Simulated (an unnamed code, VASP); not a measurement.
W, level by level in two programs

```
W
1.0
    -1.58234    1.58234    1.58234
     1.58234   -1.58234    1.58234
     1.58234    1.58234   -1.58234
W
1
Direct
  0.00000 0.00000 0.00000
```

Single points on this cell with VASP 6.6.1 and the unnamed code. Each row is one pair of runs. Alike in all rows: spin: off; k mesh: 12 × 12 × 12.

```csv
level,smearing,"VASP's potentials, cutoff","unnamed code's potentials, cutoff","gap on the k mesh at the Fermi level (eV), VASP","gap on the k mesh at the Fermi level (eV), the unnamed code","pressure (GPa), VASP","pressure (GPa), the unnamed code"
PBE,"fermi-dirac, width 0.05 eV","VASP PAW PBE potentials, release 64 (W_sv), 520 eV","unnamed-code PAW, 420 eV",none,none,6.4,5.8
PBE,"fermi-dirac, width 0.05 eV","VASP PAW PBE potentials, release 64 (W_sv), 520 eV","unnamed-code PAW earlier set, 760 eV",none,none,6.4,6.0
PBE,"gaussian, width 0.1 eV","VASP PAW PBE potentials, release 64 (W), 500 eV","unnamed-code PAW, 420 eV",none,none,2.3,5.9
RPBE,"gaussian, width 0.05 eV","VASP PAW PBE potentials, release 54 (W_sv), 520 eV","unnamed-code PAW, 420 eV",none,none,10.4,9.8
LDA,"gaussian, width 0.05 eV","VASP PAW LDA potentials, release 64 (W_sv), 520 eV","unnamed-code PAW, 420 eV",none,none,-7.4,-9.0
PBE,"gaussian, width 0.012 eV","VASP PAW PBE potentials, release 64 (W_sv), 520 eV","unnamed-code PAW, 420 eV",none,none,6.7,6.0
PBE,"gaussian, width 0.011 eV","VASP PAW PBE potentials, release 64 (W_sv), 520 eV","unnamed-code PAW, 420 eV",none,none,6.7,6.0
LDA,"fermi-dirac, width 0.05 eV","VASP PAW LDA potentials, release 64 (W_sv), 520 eV","unnamed-code PAW, 420 eV",none,?,-7.2,?
```

Question: Fill in what the unnamed code gave in row 8.

Answer: gap on the k mesh at the Fermi level (eV): none; pressure (GPa): -8.9.

A gap of «none» marks a metal or a gap that the smearing closes.

Caveats: the PAW data sets were made with another functional, which shifts forces and pressure a little (VASP); the PAW data sets come from PBE, with cores solved anew for the run's functional, which leaves a small shift of forces and pressure (unnamed code).

The runs don't all hold the same shells in valence.

Wall times: LDA single point in the unnamed code (2 runs), 0.59 to 1 s each on 2 threads; RPBE single point in the unnamed code, 1 s on 2 threads; PBE single point in the unnamed code (5 runs), 0.8 to 2.5 s each on 1 to 2 threads. They ran on various Arm Neoverse and Intel Xeon processors. Each time covers all that its run computed. The hosts were shared, so the times are rough. The unnamed code was a development build.
